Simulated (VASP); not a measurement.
# InSe: a run that fails (relaxation of the atoms)

InSe, P1 (no. 1), 8 atoms in the cell. PBE; PAW potentials In_d, Se (PBE set).

INCAR:
```
SYSTEM = InSe
GGA = PE
ISMEAR = 0
SIGMA = 0.03
LWAVE = .FALSE.
LCHARG = .FALSE.
ISIF = 2
NSW = 2
PREC = Accurate
LASPH = .TRUE.
LREAL = .FALSE.
ALGO = Normal
EDIFF = 1E-6
NELM = 76
GGA_COMPAT = .FALSE.
IBRION = 2
EDIFFG = -0.01
NELMIN = 4
ENCUT = 310
EFERMI = MIDGAP
KPAR = 8
```

KPOINTS:
```
Automatic mesh
0
Gamma
  4 4 1
  0 0 0
```

POSCAR:
```
InSe
1.0
    4.0473293151      0.0000000000      0.0000000000
   -2.0236646576      3.5050900044      0.0000000000
    0.0000000000      0.0000000000     18.0520649100
In Se
4 4
Direct
    0.3292720000      0.6779950000      0.0777100000
    0.3521850000      0.6998220000      0.9172170000
    0.0090220000      0.0081190000      0.4179890000
    0.0045400000     -0.0029790000      0.5794500000
    0.3446590000      0.6832950000      0.3525630000
    0.2885880000      0.6429490000      0.6461660000
    0.6762940000      0.3436300000      0.1413830000
    0.6501260000      0.3428570000      0.8556810000
```

Commands:
```
cat potpaw_PBE.64/In_d/POTCAR potpaw_PBE.64/Se/POTCAR > POTCAR
mpirun -np 8 vasp_std > vasp.out
```

OSZICAR:
```
N       E                     dE             d eps       ncg     rms          rms(c)
DAV:   1     0.647087977862E+03    0.64709E+03   -0.26253E+04   916   0.129E+03
DAV:   2     0.599852292813E+02   -0.58710E+03   -0.57261E+03   939   0.377E+02
DAV:   3    -0.240413437898E+02   -0.84027E+02   -0.82737E+02  1088   0.170E+02
DAV:   4    -0.286545819808E+02   -0.46132E+01   -0.45886E+01  1051   0.407E+01
DAV:   5    -0.288312065544E+02   -0.17662E+00   -0.17655E+00  1182   0.718E+00    0.103E+01
DAV:   6    -0.278885663334E+02    0.94264E+00   -0.18494E+00  1145   0.165E+01    0.605E+00
DAV:   7    -0.278613312023E+02    0.27235E-01   -0.13080E+00  1310   0.664E+00    0.145E+00
[... 14 lines left out ...]
DAV:   6    -0.282128880268E+02   -0.10309E-03   -0.81852E-04  1291   0.200E-01    0.926E-02
DAV:   7    -0.282128788685E+02    0.91583E-05   -0.66901E-05  1136   0.811E-02    0.659E-02
DAV:   8    -0.282128785636E+02    0.30493E-06   -0.22696E-05  1315   0.472E-02    0.363E-02
DAV:   9    -0.282128796993E+02   -0.11357E-05   -0.91414E-06  1088   0.230E-02    0.891E-03
DAV:  10    -0.282128798655E+02   -0.16619E-06   -0.96753E-07   691   0.154E-02
   2 F= -.28212880E+02 E0= -.28212880E+02  d E =-.359472E+00
```

## What went wrong?

The run stops at its limit of 2 ionic steps (NSW) before it has reached its goal. Cause: too few ionic steps. NSW ends the run before it has reached its goal, and VASP stops without an error.

Changes that mend it:
```
- NSW = 2
+ NSW = 120
```

Time and hardware: 3 timed runs behind this (inputs of 8 atoms; 1 unconverged or failed) lasted 20 s to 48 min of wall time each, on 8 MPI ranks of Intel Xeon 6975P-C (Granite Rapids). The hosts were shared with other jobs.
